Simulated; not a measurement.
The calculation used DFT PBE, scalar-relativistic, plane waves, PAW. Settings: cutoff 420 eV, Γ-centred meshes spaced at most about 0.3 Å⁻¹, and about 0.25 Å⁻¹ or finer for metals (2π included), Gaussian smearing. Spin is collinear.

All energies are static (0 K, no zero-point motion).

Two forms of FeBiO3 were relaxed alike.

A. (parallel moments up to 3.3 μB)

Space group R3:H (No. 146). a = 5.977 Å, b = 5.977 Å, c = 12.834 Å, α = 90.00°, β = 90.00°, γ = 120.00°
```csv
atom,site,symmetry,x,y,z
Fe,3a,3.,0.3333,0.6667,0.9323
Bi,3a,3.,0.3333,0.6667,0.6876
O,9b,1,0.2592,0.3349,0.9425
```

B. (parallel moments up to 2.5 μB)

Space group Pm-3m (No. 221). a = 3.860 Å, b = 3.860 Å, c = 3.860 Å, α = 90.00°, β = 90.00°, γ = 90.00°
| atom | site | symmetry | x | y | z |
| --- | --- | --- | --- | --- | --- |
| Fe | 1b | m-3m | 0.5000 | 0.5000 | 0.5000 |
| Bi | 1a | m-3m | 0.0000 | 0.0000 | 0.0000 |
| O | 3c | 4/mm.m | 0.5000 | 0.5000 | 0.0000 |

Problem. Which is lower in energy, and by how much?

Solution. B is lower, by 171 meV/atom. A has space group R3 (No. 146), 26.5 Å³/atom and a gap of 0.18 eV on its mesh; B has the cubic perovskite type, space group Pm-3m (No. 221), 11.5 Å³/atom and no gap. Counting O atoms around Bi and Fe (those within 1.25 times the shortest such distance or 1.15 times the sum of covalent radii; the shortest distance is added where it is long for a bond), A has Fe 3, Bi 3 and B has Fe 6, Bi 12 from 2.7 Å. The denser one is the lower, and pressure would at first widen the difference. Origin: A, reached from a Materials Project cell; B, reached from a cell as deposited in COD. The lowest form computed isn't among them: it has the lithium niobate type, space group R3c (No. 161), 12.8 Å³/atom, is reached from a Materials Project cell and lies 176 meV/atom below the best shown. The two hold different spin states, and a Hubbard U can change their order.

These runs have no spin–orbit coupling, which can matter for Bi. Kohn–Sham gaps at this level usually fall short of measured ones. The missing spin–orbit coupling can work the other way here. In such compounds of Fe a zero gap at this level may well be an artefact, since no Hubbard U is applied. The magnetic state reached may not be the lowest. Some structure types and database cells were kept out of the candidates from the start, so a known form may be missing.
